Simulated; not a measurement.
**FeP$_{2}$ (Pnnm)**

Method: DFT PBE, scalar-relativistic, plane waves, PAW.

Plane waves to 420 eV, a k mesh through Γ of 8×6×14 on the computed 6-atom cell and Gaussian smearing (0.02 eV); no spin polarisation.

The structure is relaxed at this level of theory with its symmetry kept. Whether it is the stable form of this composition wasn't checked.

The structure is orthorhombic, space group Pnnm (No. 58). The conventional cell has a = 4.959 Å, b = 5.643 Å, c = 2.723 Å, α = 90.00°, β = 90.00°, γ = 90.00°. Fe (site symmetry 2/m) has 6 P at 2.24 to 2.25 Å as nearest neighbours. P (site symmetry m) is surrounded by 3 Fe at 2.24 to 2.25 Å and 1 P at 2.26 Å.

| Item | Value |
| --- | --- |
| Volume per atom | 12.70 Å³ |
| Formation energy from the elements' standard states (uncorrected) | -0.573 eV/atom |
| Kohn–Sham band gap | 0.43 eV |
| Löwdin character of the top 1 eV of the valence band | Fe 3d 75 %, P 3p 20 % |
| Löwdin character of the lowest 1 eV of the conduction band | Fe 3d 69 %, P 3p 26 % (semilocal functionals without a Hubbard U place empty 3d levels too low) |
| Bader charges (e) | Fe (2 in the cell) 0.31, P (4 in the cell) -0.15 |

A ferromagnetic start lost its moments in a first run, so spin was left out; other magnetic orders weren't tried.

Cost: 1 run of about 1.5 core-minutes, on Intel Xeon 6975P-C (Granite Rapids) (shared hosts).